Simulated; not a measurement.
Input and command of a calculation (plane waves; scalar-relativistic PAW potentials unless the input names others):

```yaml
crystal:
  lattice:
    - [2.1718977618, 2.1718977618, 0.0]
    - [-2.1718977618, 2.1718977618, 0.0]
    - [0.0, 0.0, 4.749387689]
  atoms:
    - { symbol: Ga, position: [0.0, 0.0, 0.0] }
    - { symbol: Ga, position: [0.5, 0.5, 0.5] }
    - { symbol: "N", position: [0.5, 0.0, 0.25] }
    - { symbol: "N", position: [0.0, 0.5, 0.75] }
basis:
  ecutwfc: 420
kpoints:
  mp_grid: { grid: [1, 1, 1] }
hamiltonian:
  xc: pbe
scf:
  occupations: { method: gaussian, width: 0.02 }
  max_iter: 60
output:
  forces: true
  eigenvalues: true
  stress: true
```

```bash
dft run input.yaml --threads 1 --pin off --max-ram 2560MiB --backend cpu --events-out ev --progress --plain --runs-dir out
```

Abridged log:
```
Basis set: ecut = 420 eV, 855 PW (Γ), exchange–correlation on 48×48×64 points (8 copies of the dense FFT grid, shifted against one another)
Bands: 22, of which v1, the nominal top of the filled ones, is band 18 counted from 1 (17 counted from 0)
Symmetry: 16 space group operations
k-points: 1
SCF iter   1: F=—  HF=-8323.920108 eV  |F-HF|=—  |Δ(HF+E_count)|=         —  Δρ=8.94e-2  dr2=3.47e0  ethr=1.77e-3  ⟨swp⟩=5.0  Hψ=94  notcnv=0
SCF iter   2: F=—  HF=-8323.039443 eV  |F-HF|=—  |Δ(HF+E_count)|=   8.81e-1  Δρ=4.25e-2  dr2=4.96e-1  ethr=1.77e-3  ⟨swp⟩=3.0  Hψ=55  notcnv=0
SCF iter   3: F=—  HF=-8322.933089 eV  |F-HF|=—  |Δ(HF+E_count)|=   1.06e-1  Δρ=1.46e-2  dr2=3.83e-2  ethr=1.38e-3  ⟨swp⟩=2.0  Hψ=41  notcnv=0
SCF iter   4: F=—  HF=-8322.959186 eV  |F-HF|=—  |Δ(HF+E_count)|=   2.61e-2  Δρ=3.93e-3  dr2=3.49e-3  ethr=1.06e-4  ⟨swp⟩=3.0  Hψ=46  notcnv=0
SCF iter   5: F=—  HF=-8322.957028 eV  |F-HF|=—  |Δ(HF+E_count)|=   2.16e-3  Δρ=5.57e-4  dr2=5.88e-5  ethr=9.68e-6  ⟨swp⟩=2.0  Hψ=43  notcnv=0
SCF iter   6: F=—  HF=-8322.956853 eV  |F-HF|=—  |Δ(HF+E_count)|=   1.74e-4  Δρ=9.92e-5  dr2=1.97e-6  ethr=1.63e-7  ⟨swp⟩=2.0  Hψ=40  notcnv=0
SCF iter   7: F=-8322.956853 eV  HF=-8322.956853 eV  |F-HF|=1.88e-8  |Δ(HF+E_count)|=   2.46e-7  Δρ=1.18e-5  dr2=3.67e-8  ethr=2.78e-10  ⟨swp⟩=4.0  Hψ=123  notcnv=0
SCF 1 converged in 7 iterations: F = -8322.956853 eV  dr2 = 3.67e-8
SCF converged after 7 iterations
Free energy (F): -8322.956853 eV
Harris-Foulkes:  -8322.956853 eV  (|F-HF|=1.88e-8)
Internal energy: -8322.956853 eV  (E = F + TS)
E sigma→0 (E₀):  -8322.956853 eV
Fermi energy:    12.142420 eV
--- Forces (eV/Å), atoms counted from 1 ---
  atom   1  Ga     0.00000000     0.00000000     0.00000000
  atom   2  Ga     0.00000000     0.00000000     0.00000000
  atom   3  N      0.00000000     0.00000000     0.00000000
  atom   4  N      0.00000000     0.00000000     0.00000000
--- Stress (GPa, compression-positive) ---
       30.468339       0.000000       0.000000
        0.000000      30.468339       0.000000
        0.000000       0.000000      28.551362
  P = ⅓ Tr σ = 29.8293 GPa (298.293 kbar)
```

Problem. What is wrong with this input?

Solution. The fault is one k-point for a small cell (kpoints.mp_grid.grid: [8, 8, 6] → [1, 1, 1], the first being the value of the sound run). Setting it back cures it. The run converged all the same, with an energy at zero smearing 3.2 eV/atom above the reference's, pressure 29.83 GPa, largest force 0.000 eV/Å, gap on the mesh 1.09 eV, so convergence alone doesn't show that an input is right. A reference run on usual settings, whose relaxation ended at this geometry, converged, and the end of its own relaxation has pressure 8.79 GPa, largest force 0.000 eV/Å, gap on the mesh 1.66 eV (its cell was held, or driven to that pressure on purpose).

The run took 0.22 s on 1 thread of AMD EPYC 9R45 96-Core Processor (Zen 5), on a shared host, peak memory 0.32 GiB.